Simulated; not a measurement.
**Ta2O5: single point with PBE**

Crystal: Ta2O5.

```
CELL_PARAMETERS angstrom
3.67700 0.00000 0.00000
0.00000 3.89700 0.00000
0.00000 0.00000 6.21700
ATOMIC_POSITIONS crystal
Ta 0.00000 0.00000 0.00000
Ta 0.50000 0.00000 0.50000
O 0.00000 0.50000 0.00000
O 0.50000 0.00000 0.00000
O 0.50000 0.50000 0.50000
O 0.00000 0.00000 0.68100
O 0.00000 0.00000 0.31900
```

```json
{
  "Program": "unnamed code",
  "Task": "single point",
  "Functional": "PBE",
  "Potentials or basis": "built-in PAW",
  "Cutoff": "250 eV",
  "Density cutoff": "1000 eV",
  "k mesh": "7 × 7 × 5",
  "Occupations": "fermi-dirac, width 0.05 eV",
  "Spin": "no spin polarisation"
}
```

| Item | Value |
| --- | --- |
| Pressure | 7.0 GPa |
| Largest force | 1.136 eV/Å |
| Band gap on the k mesh | 0.37 eV, indirect (least direct gap 0.55 eV) |

Forces in eV/Å, atoms in the order of the input:
```
Ta   0.000  0.000  0.000
Ta   0.000  0.000  0.000
O    0.000  0.000  0.000
O    0.000  0.000  0.000
O    0.000  0.000  0.000
O    0.000  0.000 -1.136
O    0.000  0.000  1.136
```

Stress tensor (GPa, compression positive):
```
 7.58  0.00  0.00
 0.00 -2.19  0.00
 0.00  0.00 15.57
```

Levels at points of the mesh, in eV from the valence-band top:
```tsv
k point	band 24	band 25	band 26	band 27	band 28	band 29	band 30	band 31	band 32	band 33
(0.00, 0.00, 0.00)	-1.79	-1.46	-0.81	-0.71	-0.53	0.44	0.88	1.25	2.34	2.54
```

Run time: 1.3 s on 4 threads of Intel(R) Xeon(R) Platinum 8259CL CPU @ 2.50GHz (Skylake/Cascade Lake), on a shared host, peak memory 0.44 GiB.

Caveat: odd divisions of the mesh miss points on the zone boundary, where band edges often lie, so the gap on the mesh can be too wide; the pressure holds a Pulay correction of +72.8 GPa for the finite cutoff; spin-orbit coupling is left out, which moves the levels of the heavy elements; forces of over 1 eV/Å show positions far from the minimum, so gaps and moduli don't describe the material at rest; the cutoff lies under the one recommended for these potentials. A k mesh can miss the band edges.
